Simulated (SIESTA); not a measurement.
Fitting the PBEsol energy curve of SrNbO3

```cif
data_structure
_symmetry_space_group_name_H-M 'P 1'
_symmetry_Int_Tables_number 1
_cell_length_a 4.0697
_cell_length_b 4.0697
_cell_length_c 4.0697
_cell_angle_alpha 90.000
_cell_angle_beta 90.000
_cell_angle_gamma 90.000
_cell_volume 67.40
loop_
_atom_site_label
_atom_site_type_symbol
_atom_site_fract_x
_atom_site_fract_y
_atom_site_fract_z
_atom_site_occupancy
Nb1 Nb 0.00000 0.00000 0.00000 1
Sr1 Sr 0.50000 0.50000 0.50000 1
O1 O 0.50000 0.00000 0.00000 1
O2 O 0.00000 0.00000 0.50000 1
O3 O 0.00000 0.50000 0.00000 1
```

The cell comes from a database or a generator and needn't be the stable form of this composition.

The cell was scaled at fixed shape and fractions and run with SIESTA, files PseudoDojo sr-pbesol-0.4.1-standard, DZP (energy shift 0.003 Ry; two zetas on semicore shells; d shell added on Sr); PBEsol, k mesh 5 × 5 × 5 on the cell of 5 atoms, fermi-dirac occupations of 0.05 eV, no spin polarisation, no spin-orbit coupling. Energies are those that the program minimises, any entropy of the smearing included. For a metal such a mesh isn't converged to the digits shown.

```tsv
V (Å³/atom)	energy over the lowest row (meV/atom)
12.6719	16.53
12.9415	4.67
13.2111	0.00
13.4807	?
13.7504	9.32
14.0200	22.26
14.2896	39.87
```

Problem. Fit the third-order Birch-Murnaghan form, give V0, B0 and B′, and predict the energy left open.

Solution. With y = (V0/V)^(2/3), E = E0 + (9 V0 B0/16) [(y - 1)³ B′ + (y - 1)² (6 - 4y)]. Least squares through the rows shown give V0 = 13.2684 Å³/atom, E0 = -0.16 meV, B0 = 184.7 GPa (1 eV/Å³ = 160.218 GPa) and B′ = 3.99, with a largest miss of 0.03 meV. At V = 13.4807 the form with these constants gives 1.75 meV; the run gave 1.79 meV an atom.

The PBEsol equation of state behind this (5 atoms in its input) took 16 min (wall time) on one thread of Intel Xeon Platinum 8488C (Sapphire Rapids). The host was shared, so the time is rough.
